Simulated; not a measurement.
## TaCo3: the effect of functional

TaCo3:

```
Ta Co
1.0
     3.67000    0.00000    0.00000
     0.00000    3.67000    0.00000
     0.00000    0.00000    3.67000
Ta Co
1 3
Direct
  0.00000 0.00000 0.00000
  0.50000 0.50000 0.00000
  0.50000 0.00000 0.50000
  0.00000 0.50000 0.50000
```

Alike in all runs:

- Program: an electronic-structure code
- Task: projected density of states
- Potentials or basis: built-in PAW
- k mesh: 4 × 4 × 4
- Occupations: fermi-dirac, width 0.05 eV
- Spin: collinear spin, ferromagnetic start
- Starting moments: [0.0, 2.0, 2.0, 2.0] μB

```csv
functional,cutoff,pressure (GPa),moment (μB)
PBEsol,420 eV (not typed: the program's choice for these potentials),?,?
r2SCAN,500 eV (not typed: the program's choice for these potentials),-10.0,1.93
HSE06,420 eV (not typed: the program's choice for these potentials),-5.0,1.94
PBE0,420 eV (not typed: the program's choice for these potentials),-4.8,1.94
r2SCAN0,500 eV (not typed: the program's choice for these potentials),-5.0,1.94
```

**Question.** What does the run with functional PBEsol give?

**Answer.** Pressure -15.0 GPa; moment 1.17 μB.

Caveats: all runs use coarse meshes; the PAW data sets come from PBE, with cores solved anew for the run's functional, which leaves a small shift of forces and pressure; the density of states is complete only up to the lowest level of the last band computed; the magnetic or orbital state may not be the lowest (some runs); the thresholds are loose for stress (some runs).

Timing: 5 timed runs behind this (inputs of 4 atoms) needed 5.6 s to 2 min of wall time each (median 57 s), on 2 threads of Arm Neoverse V1. Launch command: `dft run input.yaml --threads 2 --pin off --max-ram 5632MiB --backend cpu --events-out ev --progress --plain --runs-dir out`. The hosts were shared, and the program was a development build.
